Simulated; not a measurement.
**In2Ag: pressure against volume**

In2Ag, I4/mcm, a = 6.947 Å, c = 5.818 Å. The structure is a COD entry; whether it is the stable form wasn't checked. The program: PBE, PAW, 420 eV, Γ-centred 8×8×8 mesh on 6 atoms, Gaussian smearing 0.10 eV; no spin polarisation. Shape and atoms are relaxed at each volume; pressure is positive in compression.

```tsv
V (Å³/atom)	P (GPa)
20.587	?
21.289	6.26
21.991	3.73
22.693	1.68
23.395	-0.01
24.096	-1.37
24.798	-2.44
25.734	-3.55
```

**Question.** Take V0 = 23.395 Å³/atom, count pressures from its P0 = -0.01 GPa, fit the third-order Birch–Murnaghan form to the other rows, and predict the missing pressure.

**Answer.** With the Eulerian strain f = ½[(V0/V)^(2/3) − 1] and y = (P − P0)/[3f(1 + 2f)^(5/2)], the form is the line y = B0 + 1.5 B0 (B0′ − 4) f. Rows (f, y): 0.03245, 55.0; 0.02106, 53.4; 0.01026, 52.2; -0.00974, 48.9; -0.01904, 46.9; -0.03078, 44.9. Means f = 0.0007017, y = 50.217; Σ(Δf)² = 0.003004, ΣΔfΔy = 0.4822; the slope is their ratio. y = 50.10 + 160.5 f GPa, so B0 = 50.1 GPa and B0′ = 4 + 2 × (160.5)/(3 × 50.10) = 6.14. At V = 20.587, f = 0.04449, y = 57.24 and P = 9.44 GPa. The run gave 9.35 GPa, so the fit is 0.09 GPa too high, a small miss on the scale of the series.

Wall time of the runs with 6 atoms in the input, where recorded: PBE fixed-volume relaxation (7 runs), 50 to 82 s each; PBE cell relaxation, 2.3 min. They ran on one thread (processor not recorded). This isn't a like-for-like benchmark. The program was a development build.
